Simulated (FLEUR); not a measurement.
**BaHg in FLEUR: convergence with k mesh**

Input of the first run (k mesh 2 × 2 × 2); the others differ in this setting and in those tied to it:

inp.xml

```xml
<?xml version="1.0" encoding="UTF-8" standalone="no"?>
<fleurInput fleurInputVersion="0.39">
   <comment>
      BaHg                                                                                                
   </comment>
   <calculationSetup>
      <cutoffs Kmax="4.1" Gmax="12.7" GmaxXC="12.7" numbands="0"/>
      <scfLoop itmax="60" minDistance="0.00001" maxIterBroyd="15" imix="Anderson" alpha="0.05" precondParam="0.0" spinf="2.0" sdNocoIR="T"/>
      <coreElectrons ctail="T" frcor="F" kcrel="0" coretail_lmax="0"/>
      <xcFunctional name="pbe" relativisticCorrections="F"/>
      <magnetism jspins="1"/>
      <soc l_soc="F" theta="0.0" phi="0.0" spav="F"/>
      <expertModes spex="0" secvar="F"/>
      <geometryOptimization l_f="T" forcealpha="1.0" forcemix="BFGS" epsdisp="0.0005" epsforce="0.0002"/>
      <ldaU l_linMix="F" mixParam="0.05" spinf="1.0"/>
   </calculationSetup>
   <cell>
      <bzIntegration valenceElectrons="40.0" mode="hist" fermiSmearingEnergy="0.00183747">
         <kPointListSelection listName="default-1"/>
         <!-- k-points included here -->
         <xi:include xmlns:xi="http://www.w3.org/2001/XInclude" href="kpts.xml"> </xi:include>
      </bzIntegration>
      <!-- symmetry operations included here -->
      <xi:include xmlns:xi="http://www.w3.org/2001/XInclude" href="sym.xml"> </xi:include>
      <bulkLattice scale="1.0">
         <bravaisMatrix>
            <row-1>    7.8967120160225406     0.0000000000000000     0.0000000000000000</row-1>
            <row-2>    0.0000000000000000     7.8967120160225406     0.0000000000000000</row-2>
            <row-3>    0.0000000000000000     0.0000000000000000     7.8967120160225406</row-3>
         </bravaisMatrix>
      </bulkLattice>
   </cell>
   <atomSpecies>
      <species name="Mercury (Hg)" element="Hg" atomicNumber="80">
         <mtSphere radius="2.66" gridPoints="879" logIncrement="0.015"/>
         <atomicCutoffs lmax="11" lnonsphr="8"/>
         <electronConfig flipSpins="F">
            <coreConfig>(1s1/2) (2s1/2) (2p1/2) (2p3/2) (3s1/2) (3p1/2) (3p3/2) (4s1/2) (3d3/2) (3d5/2) (4p1/2) (4p3/2) (4d3/2) (4d5/2) (4f5/2) (4f7/2)</coreConfig>
            <valenceConfig>(5s1/2) (5p1/2) (5p3/2) (6s1/2) (5d3/2) (5d5/2)</valenceConfig>
         </electronConfig>
         <energyParameters s="6" p="6" d="5" f="5"/>
         <lo type="SCLO" l="0" n="5" eDeriv="0"/>
         <lo type="SCLO" l="1" n="5" eDeriv="0"/>
         <lo type="SCLO" l="1" n="5" eDeriv="1"/>
         <lo type="SCLO" l="2" n="5" eDeriv="2"/>
         <lo type="SCLO" l="3" n="5" eDeriv="2"/>
      </species>
      <species name="Barium (Ba)" element="Ba" atomicNumber="56">
         <mtSphere radius="2.66" gridPoints="879" logIncrement="0.015"/>
         <atomicCutoffs lmax="11" lnonsphr="8"/>
         <electronConfig flipSpins="F">
            <coreConfig>(1s1/2) (2s1/2) (2p1/2) (2p3/2) (3s1/2) (3p1/2) (3p3/2) (4s1/2) (3d3/2) (3d5/2) (4p1/2) (4p3/2)</coreConfig>
            <valenceConfig>(5s1/2) (4d3/2) (4d5/2) (5p1/2) (5p3/2) (6s1/2)</valenceConfig>
         </electronConfig>
         <energyParameters s="6" p="5" d="4" f="4"/>
         <lo type="SCLO" l="0" n="5" eDeriv="0"/>
         <lo type="HELO" l="1" n="6" eDeriv="0"/>
         <lo type="HELO" l="1" n="6" eDeriv="1"/>
         <lo type="HELO" l="2" n="5" eDeriv="0"/>
         <lo type="HELO" l="2" n="5" eDeriv="1"/>
         <lo type="SCLO" l="3" n="4" eDeriv="2"/>
      </species>
   </atomSpecies>
   <atomGroups>
      <atomGroup species="Mercury (Hg)">
         <relPos label="                   1">1.000/2.000 1.000/2.000 1.000/2.000</relPos>
         <force calculate="T" relaxXYZ="TTT"/>
      </atomGroup>
      <atomGroup species="Barium (Ba)">
         <relPos label="                   2">.0000000000 .0000000000 .0000000000</relPos>
         <force calculate="T" relaxXYZ="TTT"/>
      </atomGroup>
   </atomGroups>
   <output dos="F" band="F" slice="F">
      <checks vchk="F" cdinf="F"/>
      <bandDOS minEnergy="-.5*Htr" maxEnergy="0.5*Htr" sigma="0.015" storeEVData="T"/>
      <vacuumDOS vacdos="F" integ="F" star="F" nstars="0" locx1="0.0" locy1="0.0" locx2="0.0" locy2="0.0" nstm="0" tworkf="0.0"/>
      <unfoldingBand unfoldBand="F" supercellX="1" supercellY="1" supercellZ="1"/>
      <plotting iplot="0" polar="F">
         <plot TwoD="T" vec1="  1.0  0.0  0.0" vec2="  0.0  1.0  0.0" vec3="  0.0  0.0  1.0" zero="  0.0  0.0  0.0" file="plot"/>
      </plotting>
      <chargeDensitySlicing numkpt="0" minEigenval="0.0" maxEigenval="0.0" nnne="0" pallst="F"/>
      <specialOutput eonly="F"/>
      <moessbauerParams electricFieldGradient="T" isomerShift="T" coreHyperfine="T" valenceHyperfine="T"/>
      <magneticCircularDichroism mcd="F" energyLo="-10.0" energyUp="0.0"/>
   </output>
  <!-- We include the file relax.xml here to enable relaxations (see documentation) -->
  <xi:include xmlns:xi="http://www.w3.org/2001/XInclude" href="relax.xml"> <xi:fallback/> </xi:include>
</fleurInput>
```

crystal.txt

```
BaHg
&input cartesian=F /
4.1787600400  0.0000000000  0.0000000000
0.0000000000  4.1787600400  0.0000000000
0.0000000000  0.0000000000  4.1787600400
1.8897261246
1.0 1.0 1.0

2
80 0.5000000000  0.5000000000  0.5000000000
56 0.0000000000  0.0000000000  0.0000000000

&kpt div1=2 div2=2 div3=2 gamma=T /
```

Potentials or basis: all-electron, FLAPW.

Command:

```sh
$ inpgen -f crystal.txt -profile fastHighL
$ # inp.xml edited to the form shown
$ fleur_MPI
```

The cell comes from a database or a generator and needn't be the stable form of this composition.

Hardware: 1 thread of Intel(R) Xeon(R) 6975P-C (Granite Rapids), with other jobs on the host.

```csv
k mesh,"energy less the tightest run, at zero smearing (meV/atom)",SCF cycles,CPU time (s),peak memory (GiB)
2 × 2 × 2,-274.52,15,16,0.08
3 × 3 × 3,82.66,16,17,0.08
4 × 4 × 4,15.05,16,28,0.08
5 × 5 × 5,8.63,15,27,0.08
6 × 6 × 6,-9.41,15,44,0.08
7 × 7 × 7,2.05,15,44,0.08
9 × 9 × 9,-3.30,15,69,0.08
10 × 10 × 10,0.00,15,100,0.08
```

Not settled before the last step: the energy (to 1 meV/atom). Meshes of other sizes hit other points, so gaps and Fermi surfaces needn't settle smoothly. The tightest run that finished is the yardstick and may itself not be fully converged.

Spin-orbit coupling is left out, which matters for the levels of Ba, Hg.
